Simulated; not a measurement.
Geometry optimisation: input, command and trajectory.

```yaml
crystal:
  lattice:
    - [0.0, -8.871071045, 0.0]
    - [8.871071045, 0.0, 0.0]
    - [-4.4355355225, 4.4355355225, 6.7077189198]
  atoms:
    - { symbol: B, position: [0.6211880354, 0.3730951634, 0.2505966016] }
    - { symbol: B, position: [0.6269048366, 0.8705914337, 0.2494033984] }
    - { symbol: B, position: [0.625, 0.375, 0.75] }
    - { symbol: B, position: [0.1224985618, 0.3788119646, 0.2494033984] }
    - { symbol: B, position: [0.6258191627, 0.8758191627, 0.7516383254] }
    - { symbol: B, position: [0.1294085663, 0.8775014382, 0.2505966016] }
    - { symbol: B, position: [0.1241808373, 0.3741808373, 0.7483616746] }
    - { symbol: B, position: [0.125, 0.875, 0.75] }
    - { symbol: P, position: [0.4963223315, 0.5003605299, 0.4997544069] }
    - { symbol: P, position: [0.5034320754, -0.000606123, 0.4997544069] }
    - { symbol: P, position: [0.4996394701, 0.4965679246, 0.0002455931] }
    - { symbol: P, position: [-0.0028001737, 0.5013411076, 0.500960675] }
    - { symbol: P, position: [0.4986588924, -0.0037608487, -0.000960675] }
    - { symbol: P, position: [0.0037608487, -0.0003804326, 0.500960675] }
    - { symbol: P, position: [0.000606123, 0.5036776685, 0.0002455931] }
    - { symbol: P, position: [0.0003804326, 0.0028001737, -0.000960675] }
    - { symbol: O, position: [0.4983139775, 0.188671503, 0.1309608423] }
    - { symbol: O, position: [0.5002973071, 0.6893408728, 0.1328292575] }
    - { symbol: O, position: [0.4990003763, 0.1916311324, 0.6258741489] }
    - { symbol: O, position: [0.9947641893, 0.1963417602, 0.1172977637] }
    - { symbol: O, position: [0.4973563817, 0.6943434505, 0.6287183639] }
    - { symbol: O, position: [0.9973472668, 0.6973507496, 0.1238327841] }
    - { symbol: O, position: [0.9973139675, 0.1914570096, 0.6257958322] }
    - { symbol: O, position: [0.9960605813, 0.6947155245, 0.6283451511] }
    - { symbol: O, position: [0.0663703735, 0.0039394187, 0.8716548489] }
    - { symbol: O, position: [0.0656250866, 0.5026436183, 0.8712816361] }
    - { symbol: O, position: [0.0790439965, 0.0052358107, 0.3827022363] }
    - { symbol: O, position: [0.5656611774, 0.0026860325, 0.8742041678] }
    - { symbol: O, position: [0.0577106607, 0.5016860225, 0.3690391577] }
    - { symbol: O, position: [0.5657569834, 0.5009996237, 0.8741258511] }
    - { symbol: O, position: [0.5735179656, 0.0026527332, 0.3761672159] }
    - { symbol: O, position: [0.5565116153, 0.4997026929, 0.3671707425] }
    - { symbol: O, position: [0.6268737726, 0.4342430166, 0.6258741489] }
    - { symbol: O, position: [0.6313619823, 0.9343749134, 0.6287183639] }
    - { symbol: O, position: [0.6264855172, 0.4264820344, 0.1238327841] }
    - { symbol: O, position: [0.1284818647, 0.4343388226, 0.6257958322] }
    - { symbol: O, position: [0.6225335744, 0.9209560035, 0.1172977637] }
    - { symbol: O, position: [0.1322845698, 0.9336296265, 0.6283451511] }
    - { symbol: O, position: [0.1325319503, 0.4434883847, 0.1328292575] }
    - { symbol: O, position: [0.1326468648, 0.9422893393, 0.1309608423] }
    - { symbol: O, position: [0.8036582398, 0.3774664256, 0.3827022363] }
    - { symbol: O, position: [0.811328497, 0.8673531352, 0.3690391577] }
    - { symbol: O, position: [0.8083688676, 0.3731262274, 0.8741258511] }
    - { symbol: O, position: [0.3026492504, 0.3735144828, 0.3761672159] }
    - { symbol: O, position: [0.8085429904, 0.8715181353, 0.8742041678] }
    - { symbol: O, position: [0.3106591272, 0.8674680497, 0.3671707425] }
    - { symbol: O, position: [0.3056565495, 0.3686380177, 0.8712816361] }
    - { symbol: O, position: [0.3052844755, 0.8677154302, 0.8716548489] }
    - { symbol: H, position: [0.875, 0.125, 0.25] }
  host:
    lattice:
      - [-2.2177677612, 2.2177677612, 3.3538594599]
      - [2.2177677612, -2.2177677612, 3.3538594599]
      - [2.2177677612, 2.2177677612, -3.3538594599]
    atoms:
      - { symbol: B, position: [0.25, 0.75, 0.5] }
      - { symbol: P, position: [0.0, 0.0, 0.0] }
      - { symbol: O, position: [0.2595349749, 0.3858044938, 0.3914433855] }
      - { symbol: O, position: [0.6141955062, 0.0056388917, 0.8737304811] }
      - { symbol: O, position: [0.9943611083, 0.8680915894, 0.6085566145] }
      - { symbol: O, position: [0.1319084106, 0.7404650251, 0.1262695189] }
total_charge: 1
basis:
  ecutwfc: 420
  xc_grid: 2
kpoints:
  mp_grid: { grid: [2, 2, 2], shift: [0.0, 0.0, 0.0] }
hamiltonian:
  xc: pbe
scf:
  occupations: { method: gaussian, width: 0.01 }
output:
  forces: true
  stress: false
  eigenvalues: true
  charged_corrections:
    defect_position: [0.875, 0.125, 0.25]
    epsilon: [[4.8402, 0.0, 0.0], [0.0, 4.8402, 0.0], [0.0, 0.0, 5.291]]
  write_density: true
  write_potential: true
  elf: true
  volumetric_format: npy
relax:
  adjacent_minimum: "off"
  f_tol: 0.025
  max_steps: 45
```

```bash
dft run input.yaml --threads 4 --pin off --max-ram 6144MiB --backend cpu --events-out ev --progress --plain --runs-dir out
```

Computed with DFT PBE, scalar-relativistic, plane waves, PAW.

The cell holds a point defect: H interstitial, charge +1.

Of 8 frames 4 are shown, positions in Å and forces in eV/Å; the SCF threshold varies from step to step.

```xyz
49
Lattice="0.0000 -8.8711 0.0000 8.8711 0.0000 0.0000 -4.4355 4.4355 6.7077" Properties=species:S:1:pos:R:3:forces:R:3 pbc="T T T" step=1 free_energy_over_end_meV_per_atom=17.60
B     2.1982   -4.3991    1.6809    0.5906    0.8178   -0.6497
B     6.6168   -4.4551    1.6729   -0.8178    0.5906    0.6497
B     0.0000   -2.2178    5.0308    0.0000    0.0000    0.0000
B     2.2542    0.0195    1.6729    0.8178   -0.5906    0.6497
B     4.4355   -2.2178    5.0418    0.0000    0.0000   -0.5913
B     6.6728   -0.0365    1.6809   -0.5906   -0.8178   -0.6497
B     0.0000    2.2178    5.0198    0.0000    0.0000    0.5913
B     4.4355    2.2178    5.0308    0.0000    0.0000    0.0000
P     2.2221   -2.1862    3.3522   -0.1511    0.0637    0.3257
P    -2.2221   -2.2493    3.3522    0.1511   -0.0637    0.3257
P     4.4040   -4.4312    0.0016   -0.0637   -0.1511   -0.3257
P     2.2254    2.2469    3.3603    0.9741   -1.1732    1.0644
P    -0.0291   -4.4279   -0.0064    1.1732    0.9741   -1.0644
P    -2.2254    2.1887    3.3603   -0.9741    1.1732    1.0644
P     4.4671   -0.0043    0.0016    0.0637    0.1511   -0.3257
P     0.0291   -0.0076   -0.0064   -1.1732   -0.9741   -1.0644
O     1.0928   -3.8397    0.8784   -0.2416   -0.2253    0.0853
O     5.5260   -3.8490    0.8910    0.4383   -0.0887    0.1297
O    -1.0761   -1.6506    4.1982   -0.0865    0.0198   -0.0881
O     1.2215   -8.3043    0.7868   -0.2473    1.3352    0.5493
O     3.3709   -1.6234    4.2173    0.0802   -0.0061    0.0758
O     5.6370   -8.2983    0.8306    0.2599    0.0260    0.2584
O    -1.0773   -6.0715    4.1977    0.0142   -0.0657   -0.3951
O     3.3758   -6.0491    4.2148   -0.2992    0.1000   -0.2923
O    -3.8313    3.2775    5.8468    0.1000    0.2992    0.2923
O     0.5944    3.2824    5.8443   -0.0061   -0.0802   -0.0758
O    -1.6510    0.9963    2.5671    1.3352    0.2473   -0.5493
O    -3.8537   -1.1405    5.8639   -0.0657   -0.0142    0.3951
O     2.8136    1.1249    2.4754   -0.2253    0.2416   -0.0853
O     0.5672   -1.1417    5.8634    0.0198    0.0865    0.0881
O    -1.6450   -3.4192    2.5232    0.0260   -0.2599   -0.2584
O     2.8043   -3.3083    2.4629   -0.0887   -0.4383   -0.1297
O     1.0761   -2.7850    4.1982    0.0865   -0.0198   -0.0881
O     5.5002   -2.8122    4.2173   -0.0802    0.0061    0.0758
O     3.2341   -5.0083    0.8306   -0.2599   -0.0260    0.2584
O     1.0773    1.6360    4.1977   -0.0142    0.0657   -0.3951
O     7.6496   -5.0023    0.7868    0.2473   -1.3352    0.5493
O     5.4952    1.6135    4.2148    0.2992   -0.1000   -0.2923
O     3.3450   -0.5865    0.8910   -0.4383    0.0887    0.1297
O     7.7782   -0.5958    0.8784    0.2416    0.2253    0.0853
O     1.6510   -5.4318    2.5671   -1.3352   -0.2473   -0.5493
O     6.0575   -5.5605    2.4754    0.2253   -0.2416   -0.0853
O    -0.5672   -3.2939    5.8634   -0.0198   -0.0865    0.0881
O     1.6450   -1.0163    2.5232   -0.0260    0.2599   -0.2584
O     3.8537   -3.2951    5.8639    0.0657    0.0142    0.3951
O     6.0668   -1.1273    2.4629    0.0887    0.4383   -0.1297
O    -0.5944    1.1531    5.8443    0.0061    0.0802   -0.0758
O     3.8313    1.1581    5.8468   -0.1000   -0.2992    0.2923
H     0.0000   -6.6533    1.6769    0.0000    0.0000    0.0000
49
Lattice="0.0000 -8.8711 0.0000 8.8711 0.0000 0.0000 -4.4355 4.4355 6.7077" Properties=species:S:1:pos:R:3:forces:R:3 pbc="T T T" step=3 free_energy_over_end_meV_per_atom=2.41
B     2.2344   -4.4553    1.6534   -0.3222   -0.0865   -0.0689
B     6.6731   -4.4189    1.7005    0.0865   -0.3222    0.0689
B     0.0000   -2.2178    5.0308    0.0000    0.0000    0.0000
B     2.1980   -0.0167    1.7005   -0.0865    0.3222    0.0689
B     4.4355   -2.2178    4.9707    0.0000    0.0000    0.2548
B     6.6366    0.0198    1.6534    0.3222    0.0865   -0.0689
B     0.0000    2.2178    5.0909    0.0000    0.0000   -0.2548
B     4.4355    2.2178    5.0308    0.0000    0.0000    0.0000
P     2.1994   -2.2450    3.3455   -0.0231    0.2020   -0.0748
P    -2.1994   -2.1905    3.3455    0.0231   -0.2020   -0.0748
P     4.4628   -4.4539    0.0084   -0.2020   -0.0231    0.0748
P     2.2040    2.1639    3.3914   -0.2657    0.5074   -0.4010
P     0.0539   -4.4493   -0.0375   -0.5074   -0.2657    0.4010
P    -2.2040    2.2716    3.3914    0.2657   -0.5074   -0.4010
P     4.4083    0.0183    0.0084    0.2020    0.0231    0.0748
P    -0.0539    0.0138   -0.0375    0.5074    0.2657    0.4010
O     1.1746   -3.8569    0.8281    0.2816    0.0512   -0.0110
O     5.6310   -3.8693    0.8450    0.1123   -0.0166   -0.1700
O    -1.0622   -1.6109    4.2075    0.0687   -0.0126    0.0273
O     1.0512   -8.1883    0.9091   -0.1509   -0.3397   -0.1605
O     3.3601   -1.6379    4.1722   -0.0133    0.0905   -0.1473
O     5.5602   -8.2569    0.8684   -0.1307   -0.0224    0.0078
O    -1.0480   -6.0322    4.2319   -0.0582   -0.1168    0.2107
O     3.3494   -6.0636    4.2048   -0.0425   -0.0763   -0.0440
O    -3.8458    3.3039    5.8568   -0.0763    0.0425    0.0440
O     0.5798    3.2932    5.8894    0.0905    0.0133    0.1473
O    -1.5350    1.1666    2.4448   -0.3397    0.1509    0.1605
O    -3.8144   -1.1698    5.8296   -0.1168    0.0582   -0.2107
O     2.7965    1.0432    2.5258    0.0512   -0.2816    0.0110
O     0.6069   -1.1555    5.8541   -0.0126   -0.0687   -0.0273
O    -1.6036   -3.3424    2.4855   -0.0224    0.1307   -0.0078
O     2.7840   -3.4133    2.5088   -0.0166   -0.1123    0.1700
O     1.0622   -2.8247    4.2075   -0.0687    0.0126    0.0273
O     5.5110   -2.7976    4.1722    0.0133   -0.0905   -0.1473
O     3.3109   -5.0497    0.8684    0.1307    0.0224    0.0078
O     1.0480    1.5967    4.2319    0.0582    0.1168    0.2107
O     7.8199   -5.1183    0.9091    0.1509    0.3397   -0.1605
O     5.5216    1.6280    4.2048    0.0425    0.0763   -0.0440
O     3.2400   -0.5662    0.8450   -0.1123    0.0166   -0.1700
O     7.6965   -0.5787    0.8281   -0.2816   -0.0512   -0.0110
O     1.5350   -5.6021    2.4448    0.3397   -0.1509    0.1605
O     6.0746   -5.4787    2.5258   -0.0512    0.2816    0.0110
O    -0.6069   -3.2800    5.8541    0.0126    0.0687   -0.0273
O     1.6036   -1.0931    2.4855    0.0224   -0.1307   -0.0078
O     3.8144   -3.2657    5.8296    0.1168   -0.0582   -0.2107
O     6.0871   -1.0223    2.5088    0.0166    0.1123    0.1700
O    -0.5798    1.1424    5.8894   -0.0905   -0.0133    0.1473
O     3.8458    1.1317    5.8568    0.0763   -0.0425    0.0440
H     0.0000   -6.6533    1.6769    0.0000    0.0000    0.0000
49
Lattice="0.0000 -8.8711 0.0000 8.8711 0.0000 0.0000 -4.4355 4.4355 6.7077" Properties=species:S:1:pos:R:3:forces:R:3 pbc="T T T" step=6 free_energy_over_end_meV_per_atom=0.08
B     2.2428   -4.4992    1.6484    0.0023    0.0241   -0.0008
B     6.7169   -4.4105    1.7054   -0.0241    0.0023    0.0008
B     0.0000   -2.2178    5.0308    0.0000    0.0000    0.0000
B     2.1541   -0.0251    1.7054    0.0241   -0.0023    0.0008
B     4.4355   -2.2178    4.9184    0.0000    0.0000   -0.0157
B     6.6282    0.0636    1.6484   -0.0023   -0.0241   -0.0008
B     0.0000    2.2178    5.1432    0.0000    0.0000    0.0157
B     4.4355    2.2178    5.0308    0.0000    0.0000    0.0000
P     2.1788   -2.2681    3.3252   -0.0033    0.0153    0.0304
P    -2.1788   -2.1675    3.3252    0.0033   -0.0153    0.0304
P     4.4859   -4.4745    0.0286   -0.0153   -0.0033   -0.0304
P     2.1869    2.1523    3.3979    0.1115   -0.0605   -0.0013
P     0.0654   -4.4664   -0.0441    0.0605    0.1115    0.0013
P    -2.1869    2.2832    3.3979   -0.1115    0.0605   -0.0013
P     4.3852    0.0389    0.0286    0.0153    0.0033   -0.0304
P    -0.0654    0.0309   -0.0441   -0.0605   -0.1115    0.0013
O     1.2408   -3.8984    0.7764   -0.0471   -0.0598   -0.0512
O     5.6972   -3.8954    0.8042    0.0043   -0.0122    0.0350
O    -1.0523   -1.6040    4.2141   -0.1110    0.0358   -0.0837
O     0.9987   -8.1909    0.9371   -0.0021    0.0012   -0.0218
O     3.3560   -1.6356    4.1080    0.0387   -0.0427    0.0368
O     5.5017   -8.2198    0.9195   -0.0291   -0.0046    0.0092
O    -1.0568   -6.0577    4.2939    0.0261    0.0143    0.0255
O     3.3506   -6.0801    4.1857    0.0125   -0.0271    0.0396
O    -3.8624    3.3027    5.8759   -0.0271   -0.0125   -0.0396
O     0.5821    3.2973    5.9536   -0.0427   -0.0387   -0.0368
O    -1.5376    1.2191    2.4168    0.0012    0.0021    0.0218
O    -3.8399   -1.1609    5.7677    0.0143   -0.0261   -0.0255
O     2.7549    0.9769    2.5775   -0.0598    0.0471    0.0512
O     0.6137   -1.1655    5.8475    0.0358    0.1110    0.0837
O    -1.5665   -3.2839    2.4343   -0.0046    0.0291   -0.0092
O     2.7579   -3.4794    2.5497   -0.0122   -0.0043   -0.0350
O     1.0523   -2.8315    4.2141    0.1110   -0.0358   -0.0837
O     5.5150   -2.7999    4.1080   -0.0387    0.0427    0.0368
O     3.3694   -5.0868    0.9195    0.0291    0.0046    0.0092
O     1.0568    1.6221    4.2939   -0.0261   -0.0143    0.0255
O     7.8724   -5.1157    0.9371    0.0021   -0.0012   -0.0218
O     5.5204    1.6446    4.1857   -0.0125    0.0271    0.0396
O     3.1739   -0.5401    0.8042   -0.0043    0.0122    0.0350
O     7.6302   -0.5372    0.7764    0.0471    0.0598   -0.0512
O     1.5376   -5.6546    2.4168   -0.0012   -0.0021    0.0218
O     6.1161   -5.4125    2.5775    0.0598   -0.0471    0.0512
O    -0.6137   -3.2700    5.8475   -0.0358   -0.1110    0.0837
O     1.5665   -1.1516    2.4343    0.0046   -0.0291   -0.0092
O     3.8399   -3.2746    5.7677   -0.0143    0.0261   -0.0255
O     6.1132   -0.9561    2.5497    0.0122    0.0043   -0.0350
O    -0.5821    1.1383    5.9536    0.0427    0.0387   -0.0368
O     3.8624    1.1329    5.8759    0.0271    0.0125   -0.0396
H     0.0000   -6.6533    1.6769    0.0000    0.0000    0.0000
49
Lattice="0.0000 -8.8711 0.0000 8.8711 0.0000 0.0000 -4.4355 4.4355 6.7077" Properties=species:S:1:pos:R:3:forces:R:3 pbc="T T T" step=8 free_energy_over_end_meV_per_atom=0.00
B     2.2431   -4.5031    1.6481    0.0000    0.0022    0.0018
B     6.7209   -4.4102    1.7058   -0.0022    0.0000   -0.0018
B     0.0000   -2.2178    5.0308    0.0000    0.0000    0.0000
B     2.1502   -0.0254    1.7058    0.0022    0.0000   -0.0018
B     4.4355   -2.2178    4.9106    0.0000    0.0000    0.0063
B     6.6279    0.0676    1.6481    0.0000   -0.0022    0.0018
B     0.0000    2.2178    5.1510    0.0000    0.0000   -0.0063
B     4.4355    2.2178    5.0308    0.0000    0.0000    0.0000
P     2.1776   -2.2681    3.3215    0.0115   -0.0023   -0.0073
P    -2.1776   -2.1674    3.3215   -0.0115    0.0023   -0.0073
P     4.4859   -4.4757    0.0324    0.0023    0.0115    0.0073
P     2.1855    2.1505    3.4047    0.0025    0.0001   -0.0016
P     0.0673   -4.4678   -0.0509   -0.0001    0.0025    0.0016
P    -2.1855    2.2851    3.4047   -0.0025   -0.0001   -0.0016
P     4.3852    0.0401    0.0324   -0.0023   -0.0115    0.0073
P    -0.0673    0.0323   -0.0509    0.0001   -0.0025    0.0016
O     1.2439   -3.9089    0.7685    0.0053    0.0022    0.0046
O     5.6951   -3.8979    0.8121    0.0020   -0.0020    0.0026
O    -1.0551   -1.6021    4.2129    0.0050   -0.0022    0.0012
O     0.9985   -8.1902    0.9301    0.0015   -0.0045    0.0002
O     3.3567   -1.6370    4.1015   -0.0016   -0.0014   -0.0021
O     5.4985   -8.2141    0.9242   -0.0049   -0.0052   -0.0007
O    -1.0564   -6.0574    4.3035    0.0029    0.0021    0.0015
O     3.3502   -6.0823    4.1895    0.0002    0.0017   -0.0024
O    -3.8646    3.3031    5.8720    0.0017   -0.0002    0.0024
O     0.5808    3.2966    5.9601   -0.0014    0.0016    0.0021
O    -1.5369    1.2193    2.4238   -0.0045   -0.0015   -0.0002
O    -3.8396   -1.1613    5.7581    0.0021   -0.0029   -0.0015
O     2.7444    0.9738    2.5853    0.0022   -0.0053   -0.0046
O     0.6157   -1.1627    5.8486   -0.0022   -0.0050   -0.0012
O    -1.5608   -3.2808    2.4297   -0.0052    0.0049    0.0007
O     2.7554   -3.4773    2.5418   -0.0020   -0.0020   -0.0026
O     1.0551   -2.8334    4.2129   -0.0050    0.0022    0.0012
O     5.5144   -2.7986    4.1015    0.0016    0.0014   -0.0021
O     3.3725   -5.0925    0.9242    0.0049    0.0052   -0.0007
O     1.0564    1.6219    4.3035   -0.0029   -0.0021    0.0015
O     7.8726   -5.1164    0.9301   -0.0015    0.0045    0.0002
O     5.5209    1.6468    4.1895   -0.0002   -0.0017   -0.0024
O     3.1760   -0.5376    0.8121   -0.0020    0.0020    0.0026
O     7.6271   -0.5267    0.7685   -0.0053   -0.0022    0.0046
O     1.5369   -5.6548    2.4238    0.0045    0.0015   -0.0002
O     6.1266   -5.4094    2.5853   -0.0022    0.0053   -0.0046
O    -0.6157   -3.2729    5.8486    0.0022    0.0050   -0.0012
O     1.5608   -1.1548    2.4297    0.0052   -0.0049    0.0007
O     3.8396   -3.2742    5.7581   -0.0021    0.0029   -0.0015
O     6.1157   -0.9582    2.5418    0.0020    0.0020   -0.0026
O    -0.5808    1.1389    5.9601    0.0014   -0.0016    0.0021
O     3.8646    1.1324    5.8720   -0.0017    0.0002    0.0024
H     0.0000   -6.6533    1.6769    0.0000    0.0000    0.0000
```

Time: 97 s on 4 threads of Arm Neoverse V1, with other jobs on the host, peak memory 2 GiB.